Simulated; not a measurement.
A plane-wave run on CuAgO2

The input, for the program (plane waves, PAW):

```yaml
crystal:
  lattice:
    - [6.11385663, 0.0, 0.0]
    - [0.0, 2.82648635, 0.0]
    - [1.82494937, 0.0, -5.62095235]
  atoms:
    - { symbol: O, position: [0.1457, 0.0, 0.301] }
    - { symbol: O, position: [0.6457, 0.5, 0.301] }
    - { symbol: O, position: [0.3543, 0.5, 0.699] }
    - { symbol: O, position: [0.8543, 0.0, 0.699] }
    - { symbol: Ag, position: [0.0, 0.0, 0.0] }
    - { symbol: Ag, position: [0.5, 0.5, 0.0] }
    - { symbol: Cu, position: [0.0, 0.5, 0.5] }
    - { symbol: Cu, position: [0.5, 0.0, 0.5] }
kpoints:
  mp_grid: { grid: [3, 6, 3], shift: [0, 0, 0] }
  band_path:
    path:
      - [0.0, 0.0, 0.0]
      - [0.0, 0.61812904, 0.0]
      - [-1.0, 0.38187096, 0.0]
      - [-1.0, 0.0, 0.0]
      - [0.0, 0.0, 0.0]
      - [-1.0, 0.0, -0.5]
      - [-1.0, 0.41960902, -0.5]
      - [0.0, 0.58039098, -0.5]
      - [0.0, 0.0, -0.5]
      - [0.0, 0.0, 0.0]
      - [-0.5, 0.5, -0.5]
    npoints: 6
magnetization:
  spin_polarized: true
scf:
  occupations: { method: fermi_dirac }
  lower_state_search: "off"
  max_iter: 200
hamiltonian:
  pseudopotentials: { kind: paw }
  xc: r2scan
basis:
  ecutwfc: 500
  fft_grid_basis: typed
output:
  forces: true
  stress: true
  eigenvalues: true
  bader: true
  populations: true
  elf: true
  write_potential: true
  volumetric_format: npy
  dos:
    e_range: [-12, 8]
    de: 0.05
    projected: { site_lists: { Ag: [Ag], Cu: [Cu], O: [O] } }
checkpoint:
  read: saved_state
```

The saved state is an earlier solution for the same cell, perhaps on another mesh. The state carries no moments; the state need not be the lowest.

Excerpt of what it printed:

```
Magnetization: 0.0000 μB (50.0000 up, 50.0000 down)
Absolute magnetization: 0.0000 μB (∫|ρ↑−ρ↓|)
Spin contamination: 0.0000 ħ² per cell (⟨S²⟩ above its minimum at these occupations)
Per-site moments (μB) at R_I (Å): [(0.0, 0.7747), (0.0, 0.7747), (0.0, 0.7747), (0.0, 0.7747), (0.0, 0.9165), (0.0, 0.9165), (0.0, 0.7747), (0.0, 0.7747)]
Free energy (F): -30738.1000 eV
Harris-Foulkes:  -30738.1000 eV  (|F-HF|=1.18e-8)
Internal energy: -30738.0463 eV  (E = F + TS)
E sigma→0 (E₀):  -30738.0732 eV
Entropy (-TS):   -0.0537 eV (-6.712 meV/atom)
Fermi energy:    11.0099 eV
--- Per-component energies (eV) ---
  E_band       = -1645.8530
  E_kinetic    = 2341.7809
  E_local      = -15912.3676  (includes V_loc(G=0)·N_el)
  E_nonlocal   = 1131.3558
  E_hartree    = 6923.5744
  E_xc         = -811.7882
  E_vxc        = -1187.6603  (∫ρ·V_xc dr)
  E_paw        = -11821.9136  (= ΣΔE_a)
  E_vpaw       = -1947.8045  (= ΣTr[D̂ρ^β])
  E_aug_tail   = 0.0044  (compensation charges beyond the density's cutoff)
  E_vtau       = 81.6931  (kinetic-family band-sum trace: ∫τ·v_τ [+ j·A + Jᵃ·Aᵃ] dr)
  E_ewald      = -12586.9439
  E_core_change = -1.7486  (= ΣΔE_core)
  E_smearing   = -0.0537  (= −TS)
--- Stress (GPa, compression-positive) ---
       -3.2209       0.0000       0.2878
        0.0000      -6.4335       0.0000
        0.2878       0.0000      -5.8992
  P = ⅓ Tr σ = -5.1845 GPa (-51.845 kbar)
--- Bader charges: 8 sites ---
  site symbol  charge [e]  shift [e]    m [muB]
     0      O     -0.9724     0.0042     0.0000
     1      O     -0.9724     0.0042     0.0000
     2      O     -0.9725     0.0042     0.0000
     3      O     -0.9725     0.0042     0.0000
     4     Ag      0.6938     0.0010     0.0000
     5     Ag      0.6938     0.0010     0.0000
     6     Cu      1.2511     0.0093     0.0000
     7     Cu      1.2511     0.0093     0.0000
```

Origin: a database entry at a rescaled volume. Caveats: the input typed no starting moments; the k mesh is coarse if the cell is a metal.

Run time: the run behind this (8 atoms in its input) took 1.8 min (wall time) on one thread (processor not recorded). The program was a development build.
